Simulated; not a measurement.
**CuPd under changes of volume**

One of the cells (13.408 Å³/atom); the others are scaled copies at fixed shape and fractional positions:

```xyz
2
Lattice="1.3546 0.7821 4.2190 -1.3546 0.7821 4.2190 0.0000 -1.5641 4.2190" Properties=species:S:1:pos:R:3 pbc="T T T"
Pd    0.0000    0.0000    6.3284
Cu    0.0000    0.0000    0.0000
```

The cell comes from a database or a generator and needn't be the stable form of this composition.

* Program: an electronic-structure code
* Functional: PBEsol
* Potentials or basis: built-in PAW
* Cutoff: 420 eV (not typed: the program's choice for these potentials)
* k mesh: 11 × 11 × 11
* Occupations: fermi-dirac, width 0.05 eV
* Spin: no spin polarisation

```tsv
volume (Å³/atom)	energy over the lowest point (meV/atom)	pressure (GPa)
12.604	11.88	8.0
12.872	?	?
13.140	0.00	-0.5
13.408	3.90	-4.0
13.676	13.33	-7.1
13.945	27.61	-9.8
14.213	46.15	-12.2
```

What does the run at 12.872 Å³/atom give?

Energy over the lowest point 2.38 meV/atom; pressure 3.5 GPa.

Worked out: A Birch-Murnaghan fit of order 3 (a polynomial in V^(-2/3)) to the other rows has its minimum at 13.10 Å³/atom with B0 = V·E''(V) = 186 GPa and B' = 5.3 at fixed shape and positions, which overstates the stiffness. It gives 2.38 meV/atom at 12.872 Å³/atom, against the run's 2.38, and -dE/dV = 3.5 GPa, against 3.5.

Energies are extrapolated to zero smearing.

Caveats: the PAW data sets come from PBE, with cores solved anew for the run's functional, which leaves a small shift of forces and pressure.

Run times: 7 timed runs behind this (PBEsol single point; inputs of 2 atoms) took 4.4 to 8.5 s of wall time each (median 6.2 s), on one thread of Intel Xeon at 2.3 GHz. Launch command: `dft run input.yaml --threads 1 --pin off --max-ram 3584MiB --backend cpu --events-out ev --progress --plain --runs-dir out`. The hosts were shared, and the program was a development build.
